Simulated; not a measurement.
## GdPd3: the effect of functional

The system is GdPd3.

```
Gd Pd
1.0
     4.08000    0.00000    0.00000
     0.00000    4.08000    0.00000
     0.00000    0.00000    4.08000
Gd Pd
1 3
Direct
  0.00000 0.00000 0.00000
  0.50000 0.50000 0.00000
  0.50000 0.00000 0.50000
  0.00000 0.50000 0.50000
```

Alike in all runs:

* Program: an electronic-structure code
* Task: band structure
* Potentials or basis: all-electron LAPW, scalar-relativistic
* Cutoff: 234 eV
* Basis error allowed: 0.002 eV/atom
* k mesh: 7 × 7 × 7
* Occupations: fermi-dirac, width 0.05 eV
* Spin: collinear spin, ferromagnetic start
* Starting moments: [7.0, 0.0, 0.0, 0.0] μB

**Question.** One run gave: pressure -0.8 GPa; moment 7.05 μB. Which functional did it use?
A. PBEsol
B. LDA
C. r2SCAN

**Answer.** A.

```tsv
functional	pressure (GPa)	moment (μB)
PBEsol	-0.8	7.05
LDA	-5.5	7.04
r2SCAN	3.5	7.06
```

Caveats: an open f shell can end in a state above the lowest.

Not every run made on this cell is shown here.

Wall times with 4 atoms in the input: LDA band structure, 29 s; PBEsol band structure, 30 s; r2SCAN band structure, 43 s. They ran on 4 threads of Arm Neoverse V1. The times give a sense of scale, and aren't a controlled comparison. The hosts were shared, and the program was a development build.
